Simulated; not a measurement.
CuS:

```
Cu S
1.0
     3.62300    0.00000    0.00000
    -1.81150    3.13761    0.00000
     0.00000    0.00000    5.32036
Cu S
1 1
Direct
  0.33333 0.66667 0.98421
  0.66667 0.33333 0.89165
```

Measurements of this composition are mostly on another form, of space group No. 194.

Base run:

* Program: an electronic-structure code
* Functional: PBE
* Potentials or basis: all-electron LAPW, scalar-relativistic
* Cutoff: 349 eV (chosen from the basis error)
* Basis error allowed: 0.001 eV/atom
* k mesh: 9 × 9 × 5
* Occupations: gaussian, width 0.02 eV
* Spin: no spin polarisation

Its results: band gap on the k mesh none (metal or under the smearing width); pressure 1.6 GPa; largest force 0.135 eV/Å.

**Question.** The run is repeated on the same cell with these changes: functional from PBE to PBEsol. What comes out?

**Answer.** Band gap on the k mesh none (metal or under the smearing width); pressure -0.4 GPa; largest force 0.063 eV/Å.

PBEsol binds more tightly than PBE, so the same cell stands under less pressure.

Caveats: this functional lacks dispersion, which binds the layers, so the pressure and a relaxed spacing across them are unreliable; the run has no spin polarisation.

Wall times with 2 atoms in the input: PBE single point, 47 s; PBEsol single point, 55 s. They ran on one thread of Intel Xeon at 2.7 GHz. This isn't a like-for-like benchmark. The hosts were shared, so the times are rough. The program was a development build.
